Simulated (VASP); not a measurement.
# CdO2 (P1) in VASP: convergence with ENAUG

Aim: find how far ENAUG must go before the results for CdO2 settle, at r2SCAN. This setting moves, with any that are tied to it; all else stays.

Everything below comes from runs of VASP 6.6.1. Logs are shortened: lines on timing, memory, paths and dates and some standing lists are left out, and cuts for length are marked.

### Step 1. The cell of the first run

The typed cell holds 3 atoms: a = 3.476 Å, b = 3.476 Å, c = 4.148 Å, α = 90.00°, β = 90.00°, γ = 120.00°.

The cell comes from a database or a generator and needn't be the stable form of this composition.

The cell isn't the ideal one: atoms moved at random, drawn with an rms of 0.02 Å.

### Step 2. With ENAUG 300

INCAR

```
PREC     = Medium         # precision mode
ENCUT    = 400            # plane-wave cutoff, eV
EDIFF    = 1E-6           # SCF threshold, eV
ISMEAR   = 0              # smearing method
SIGMA    = 0.02           # smearing width, eV
LREAL    = F              # projectors in reciprocal space
LASPH    = T              # aspherical terms in the spheres
NELM     = 100            # most SCF steps
ALGO     = Normal         # electronic algorithm
ISIF     = 2              # what is computed and relaxed
LWAVE    = F              # write WAVECAR
LCHARG   = F              # write CHGCAR
METAGGA  = R2SCAN         # meta-GGA
LMIXTAU  = T            
ENAUG    = 300
```

KPOINTS

```
Automatic mesh
0
Gamma
  7 7 5
```

POSCAR

```
CdO2
1.0
    3.4762295762      0.0000000000      0.0000000000
   -1.7381147881      3.0105031223      0.0000000000
    0.0000000000      0.0000000000      4.1480760000
Cd O
1 2
Direct
   -0.0032590000      0.0031760000      0.0053540000
    0.3369490000      0.6663040000      0.2464500000
    0.6622160000      0.3275500000      0.7591750000
```

Potentials or basis: VASP PAW PBE potentials, release 64 (Cd, O_s).

Run with:

```
$ cat potpaw_PBE.64/Cd/POTCAR potpaw_PBE.64/O_s/POTCAR > POTCAR
$ mpirun -np 1 vasp_std > vasp.out
```

Run time: 2 min. Hardware: 1 thread of Intel Xeon Platinum 8259CL at 2.50GHz (Skylake/Cascade Lake), shared host; peak memory 0.15 GiB.

Results:

* Free energy: -31.7199 eV
* Pressure: -8.9 GPa
* Largest force: 0.306 eV/Å
* Band gap on the k mesh: none (metal or under the smearing width)

### Step 3. With ENAUG 400

INCAR: that of step 2 with these lines changed.

```diff
@@ -14,2 +14,2 @@
 LMIXTAU  = T            
-ENAUG    = 300
+ENAUG    = 400
```

KPOINTS is that of step 2.

POSCAR is that of step 2.

Potentials or basis: VASP PAW PBE potentials, release 64 (Cd, O_s).

Run with:

```
$ cat potpaw_PBE.64/Cd/POTCAR potpaw_PBE.64/O_s/POTCAR > POTCAR
$ mpirun -np 1 vasp_std > vasp.out
```

Run time: 1.9 min. Hardware: 1 thread of Intel Xeon Platinum 8259CL at 2.50GHz (Skylake/Cascade Lake), shared host; peak memory 0.16 GiB.

What came out:

- Free energy: -31.7161 eV
- Pressure: -8.8 GPa
- Largest force: 0.310 eV/Å
- Band gap on the k mesh: none (metal or under the smearing width)

### Step 4. With ENAUG 500

INCAR: that of step 3 with these lines changed.

```diff
@@ -14,2 +14,2 @@
 LMIXTAU  = T            
-ENAUG    = 400
+ENAUG    = 500
```

KPOINTS is that of step 3.

POSCAR is that of step 3.

Run with:

```
$ cat potpaw_PBE.64/Cd/POTCAR potpaw_PBE.64/O_s/POTCAR > POTCAR
$ mpirun -np 1 vasp_std > vasp.out
```

Run time: 1.9 min. Hardware: 1 thread of Intel Xeon Platinum 8259CL at 2.50GHz (Skylake/Cascade Lake), shared host; peak memory 0.16 GiB.

What came out:

```
Free energy            : -31.7147 eV
Pressure               : -8.8 GPa
Largest force          : 0.288 eV/Å
Band gap on the k mesh : none (metal or under the smearing width)
```

### Step 5. With ENAUG 700

INCAR: that of step 4 with these lines changed.

```diff
@@ -14,2 +14,2 @@
 LMIXTAU  = T            
-ENAUG    = 500
+ENAUG    = 700
```

KPOINTS is that of step 4.

POSCAR is that of step 4.

Run with:

```
$ cat potpaw_PBE.64/Cd/POTCAR potpaw_PBE.64/O_s/POTCAR > POTCAR
$ mpirun -np 1 vasp_std > vasp.out
```

Wall time 1.9 min (1 thread of Intel Xeon Platinum 8259CL at 2.50GHz (Skylake/Cascade Lake), shared host); peak memory 0.16 GiB.

What came out:

* Free energy: -31.7149 eV
* Pressure: -8.8 GPa
* Largest force: 0.296 eV/Å
* Band gap on the k mesh: none (metal or under the smearing width)

### Step 6. With ENAUG 900

INCAR: that of step 5 with these lines changed.

```diff
@@ -14,2 +14,2 @@
 LMIXTAU  = T            
-ENAUG    = 700
+ENAUG    = 900
```

KPOINTS is that of step 5.

POSCAR is that of step 5.

Potentials or basis: VASP PAW PBE potentials, release 64 (Cd, O_s).

Run with:

```
$ cat potpaw_PBE.64/Cd/POTCAR potpaw_PBE.64/O_s/POTCAR > POTCAR
$ mpirun -np 1 vasp_std > vasp.out
```

Run time: 2 min. Hardware: 1 thread of Intel Xeon Platinum 8259CL at 2.50GHz (Skylake/Cascade Lake), shared host; peak memory 0.17 GiB.

Results:

```yaml
Free_energy: -31.7151 eV
Pressure: -8.8 GPa
Largest_force: 0.293 eV/Å
Band_gap_on_the_k_mesh: none (metal or under the smearing width)
```

### Step 7. With ENAUG 1200

INCAR: that of step 6 with these lines changed.

```diff
@@ -14,2 +14,2 @@
 LMIXTAU  = T            
-ENAUG    = 900
+ENAUG    = 1200
```

KPOINTS is that of step 6.

POSCAR is that of step 6.

Run with:

```
$ cat potpaw_PBE.64/Cd/POTCAR potpaw_PBE.64/O_s/POTCAR > POTCAR
$ mpirun -np 1 vasp_std > vasp.out
```

Wall time 2 min (1 thread of Intel Xeon Platinum 8259CL at 2.50GHz (Skylake/Cascade Lake), shared host); peak memory 0.17 GiB.

What came out:

- Free energy: -31.7153 eV
- Pressure: -8.8 GPa
- Largest force: 0.295 eV/Å
- Band gap on the k mesh: none (metal or under the smearing width)

### Step 8. With ENAUG 1600

INCAR: that of step 7 with these lines changed.

```diff
@@ -14,2 +14,2 @@
 LMIXTAU  = T            
-ENAUG    = 1200
+ENAUG    = 1600
```

KPOINTS is that of step 7.

POSCAR is that of step 7.

Potentials or basis: VASP PAW PBE potentials, release 64 (Cd, O_s).

Run with:

```
$ cat potpaw_PBE.64/Cd/POTCAR potpaw_PBE.64/O_s/POTCAR > POTCAR
$ mpirun -np 1 vasp_std > vasp.out
```

OUTCAR:

```text
PREC = Medium
   ENCUT = 400
   EDIFF = 1E-6
   ISMEAR = 0
   LREAL = F
   LASPH = T
   NELM = 100
   ISIF = 2
   METAGGA = R2SCAN

 ion  position               nearest neighbor table
   1  0.997  0.003  0.005-   2 2.22   3 2.23   2 2.23   3 2.25   2 2.27   3 2.28
   2  0.337  0.666  0.246-   1 2.22   1 2.23   1 2.27
   3  0.662  0.328  0.759-   1 2.23   1 2.25   1 2.28

  LATTYP: Found a hexagonal cell.
 ALAT       =     3.4762295762
 C/A-ratio  =     1.1932687152

  Lattice vectors:

 A1 = (   3.4762295762,   0.0000000000,   0.0000000000)
 A2 = (  -1.7381147881,   3.0105031223,   0.0000000000)
 A3 = (   0.0000000000,   0.0000000000,   4.1480760000)

Analysis of symmetry for initial positions (statically):
=====================================================================
 Subroutine PRICEL returns:
 Original cell was already a primitive cell.

 Routine SETGRP: Setting up the symmetry group for a
 hexagonal supercell.

 Subroutine GETGRP returns: Found  1 space group operations
 (whereof  1 operations were pure point group operations)
 out of a pool of 24 trial point group operations.

The static configuration has the point symmetry C_1 .

Analysis of symmetry for dynamics (positions and initial velocities):
=====================================================================
 Subroutine PRICEL returns:
 Original cell was already a primitive cell.

 Routine SETGRP: Setting up the symmetry group for a
 hexagonal supercell.

 Subroutine GETGRP returns: Found  1 space group operations
 (whereof  1 operations were pure point group operations)
 out of a pool of 24 trial point group operations.

The dynamic configuration has the point symmetry C_1 .

 Subroutine INISYM returns: Found  1 space group operations
 (whereof  1 operations are pure point group operations),
 and found     1 'primitive' translations

----------------------------------------------------------------------------------------

                                     Primitive cell

  volume of cell :      43.4104

  direct lattice vectors                    reciprocal lattice vectors
     3.476229576  0.000000000  0.000000000     0.287667997  0.166085196  0.000000000
    -1.738114788  3.010503122  0.000000000     0.000000000  0.332170391  0.000000000
     0.000000000  0.000000000  4.148076000     0.000000000  0.000000000  0.241075622

  length of vectors
     3.476229576  3.476229576  4.148076000     0.332170391  0.332170391  0.241075622

  position of ions in fractional coordinates (direct lattice)
[... 75 lines left out ...]
   ISPIN  =      1    spin polarized calculation?
   LNONCOLLINEAR =      F non collinear calculations
   LSORBIT =      F    spin-orbit coupling
   LASPH  =      T    aspherical Exc in radial PAW
   ENCUT  =  400.0 eV  29.40 Ry    5.42 a.u.   5.67  5.67  6.76*2*pi/ulx,y,z
   NELM   =    100;   NELMIN=  2; NELMDL= -5     # of ELM steps
   EDIFF  = 0.1E-05   stopping-criterion for ELM
   LREAL  =      F    real-space projection
   EDIFFG = 0.1E-04   stopping-criterion for IOM
   NSW    =      0    number of steps for IOM
   IBRION =     -1    ionic relax: 0-MD 1-quasi-New 2-CG
   NFREE  =      0    steps in history (QN), initial steepest desc. (CG)
   ISIF   =      2    stress and relaxation
   ISYM   =      2    0-nonsym 1-usesym 2-fastsym
   POTIM  = 0.5000    time-step for ionic-motion
   TEBEG  =    0.0;   TEEND  =   0.0 temperature during run
   PSTRESS=    0.0 pullay stress
   NELECT =      24.0000    total number of electrons
   NUPDOWN=      -1.0000    fix difference up-down
   EMIN   =  10.00;   EMAX   =-10.00  energy-range for DOS
   EFERMI =   0.00;   METHOD = LEGACY
   ISMEAR =     0;   SIGMA  =   0.02  broadening in eV -4-tet -1-fermi 0-gaus
   EFERMI_NEDOS =   21; number of points for ismear=-14 and -15
   IALGO  =     38    algorithm
   IMIX   =      4    mixing-type and parameters
     AMIX     =   0.40;   BMIX     =  1.00
     AMIX_MAG =   1.60;   BMIX_MAG =  1.00
  volume/ion in A,a.u.               =      14.47        97.65
  Fermi-wavevector in a.u.,A,eV,Ry     =   1.343632  2.539097 24.563255  1.805348
  Thomas-Fermi vector in A             =   2.471691
   LORBIT       =      0    0 simple, 1 ext, 2 COOP (PROOUT), +10 PAW based schemes
   METAGGA = R2SCAN    functional components
   LHFCALC =     F    Hartree Fock is set to
   AEXX    =    0.0000 exact exchange contribution
   IVDW    =     0    specifies the selected vdW correction
   LEPSILON=     F    determine dielectric tensor
   LRPA    =     F    only Hartree local field effects (RPA)
 non-spin polarized calculation
 Gauss-broadening in eV      SIGMA  =   0.02
  energy-cutoff  :      400.00
  volume of cell :       43.41
 maximum number of plane-waves:       796
   NGX = 11   NGY = 11   NGZ = 13

 number of electron      24.0000003 magnetization

 Free energy of the ion-electron system (eV)
  ---------------------------------------------------
  ext. energy  EPLUGINS =         0.00000000
  ---------------------------------------------------
  free energy    TOTEN  =       -31.71528813 eV

  energy without entropy =      -31.71316111  energy(sigma->0) =      -31.71422462

 E-fermi :  -0.6757     XC(G=0): -10.7562

 val. band max:       -0.6780184413   @ k =   0.2857   0.4286   0.2000
 cond. band min:      -0.6745148868   @ k =  -0.2857  -0.4286   0.2000
 fundamental gap:      0.0035035545
 Fermi energy:        -0.6756925791

 k-point     1 :       0.0000    0.0000    0.0000
  band No.  band energies     occupation
      1     -18.8524      2.00000
      2     -17.4848      2.00000
      3      -8.1211      2.00000
      4      -8.0914      2.00000
      5      -7.7451      2.00000
      6      -7.1467      2.00000
[... 433 lines left out ...]
      3      -7.5558      2.00000
      4      -7.4680      2.00000
      5      -7.2451      2.00000
      6      -7.0754      2.00000
[... 8 lines left out ...]
     15      10.2607      0.00000
     16      11.6496      0.00000

 [... further k-points ...]

------------------------ aborting loop because EDIFF is reached ----------------------------------------

  FORCE on cell =-STRESS in cart. coord.  units (eV):
  Direction    XX          YY          ZZ          XY          YZ          ZX
  --------------------------------------------------------------------------------------
  -------------------------------------------------------------------------------------
  Total       -2.4089944     -2.3029523     -2.4655015     -0.0409072      0.0234084      0.0150407
  in kB      -88.9103142    -84.9965476    -90.9958558     -1.5097880      0.8639485      0.5551180
  external PRESSURE =     -88.3009058 kB  Pullay stress =       0.0000000 kB

 VOLUME and BASIS-vectors are now :
 -----------------------------------------------------------------------------
  energy-cutoff  :      400.00
  volume of cell :       43.41
      direct lattice vectors                 reciprocal lattice vectors
     3.476229576  0.000000000  0.000000000     0.287667997  0.166085196  0.000000000
    -1.738114788  3.010503122  0.000000000     0.000000000  0.332170391  0.000000000
     0.000000000  0.000000000  4.148076000     0.000000000  0.000000000  0.241075622

 POSITION                                       TOTAL-FORCE (eV/Angst)
 -----------------------------------------------------------------------------------
      3.45938      0.00956      0.02221         0.213642     -0.186251     -0.075750
      0.01320      2.00591      1.02229        -0.091870      0.111249     -0.035790
      1.73270      0.98609      3.14912        -0.121772      0.075001      0.111540
 -----------------------------------------------------------------------------------
    total drift:                                0.000248     -0.000492      0.000088

  FREE ENERGIE OF THE ION-ELECTRON SYSTEM (eV)
  ---------------------------------------------------
  free  energy   TOTEN  =       -31.7152881348 eV

  energy  without entropy=      -31.7131611148  energy(sigma->0) =      -31.71422462
```

OSZICAR:

```text
N       E                     dE             d eps       ncg     rms          rms(c)
DAV:   1     0.125546642162E+03    0.12555E+03   -0.12196E+04  4104   0.124E+03
DAV:   2    -0.354396310392E+02   -0.16099E+03   -0.15838E+03  4304   0.376E+02
DAV:   3    -0.400491485188E+02   -0.46095E+01   -0.45931E+01  4872   0.713E+01
[... 11 lines left out ...]
DAV:  15    -0.317152798200E+02   -0.12169E-02   -0.55673E-04  3936   0.241E-01    0.145E-02
DAV:  16    -0.317152716857E+02    0.81343E-05   -0.26945E-05  4392   0.664E-02    0.193E-02
DAV:  17    -0.317152789265E+02   -0.72408E-05   -0.58565E-06  4080   0.287E-02    0.644E-03
DAV:  18    -0.317152885111E+02   -0.95846E-05   -0.24645E-06  3088   0.170E-02    0.246E-03
DAV:  19    -0.317152881348E+02    0.37629E-06   -0.49705E-07  3088   0.830E-03
   1 F= -.31715288E+02 E0= -.31714225E+02  d E =-.212702E-02
```

stdout:

```text
POSCAR found type information on POSCAR CdO
 POSCAR found :  2 types and       3 ions
 scaLAPACK will be used
 -----------------------------------------------------------------------------
|                                                                             |
|                                                                             |
|     You enforced a specific xc type in the INCAR file but a different       |
|     I HOPE YOU KNOW WHAT YOU ARE DOING!                                     |
|                                                                             |
 -----------------------------------------------------------------------------

 LDA part: xc-table for (None), standard interpolation
 POSCAR, INCAR and KPOINTS ok, starting setup
 FFT: planning ... GRIDC
 FFT: planning ... GRID_SOFT
 FFT: planning ... GRID
 WAVECAR not read
 entering main loop
```

Wall time 2 min (1 thread of Intel Xeon Platinum 8259CL at 2.50GHz (Skylake/Cascade Lake), shared host); peak memory 0.18 GiB.

Results:

- Free energy: -31.7153 eV
- Pressure: -8.8 GPa
- Largest force: 0.293 eV/Å
- Band gap on the k mesh: none (metal or under the smearing width)

### Step 9. The series at a glance

| ENAUG | energy less the tightest run, at zero smearing (meV/atom) | pressure (GPa) | largest force (eV/Å) | SCF cycles | CPU time (s) | peak memory (GiB) |
| --- | --- | --- | --- | --- | --- | --- |
| 300 | -1.54 | -8.86 | 0.306 | 19 | 120 | 0.15 |
| 400 | -0.27 | -8.84 | 0.310 | 19 | 110 | 0.16 |
| 500 | 0.20 | -8.82 | 0.288 | 19 | 110 | 0.16 |
| 700 | 0.14 | -8.84 | 0.296 | 19 | 120 | 0.16 |
| 900 | 0.06 | -8.83 | 0.293 | 19 | 120 | 0.17 |
| 1200 | 0.01 | -8.83 | 0.295 | 19 | 120 | 0.17 |
| 1600 | 0.00 | -8.83 | 0.293 | 19 | 120 | 0.18 |

Against the tightest run, the energy stays within 1 meV/atom from 400 on; the pressure stays within 0.1 GPa from 300 on; the largest force stays within 0.005 eV/Å from 500 on. The tightest run that finished is the yardstick and may itself not be fully converged.

Caveats: the PAW data sets were made with another functional, which shifts forces and pressure a little.
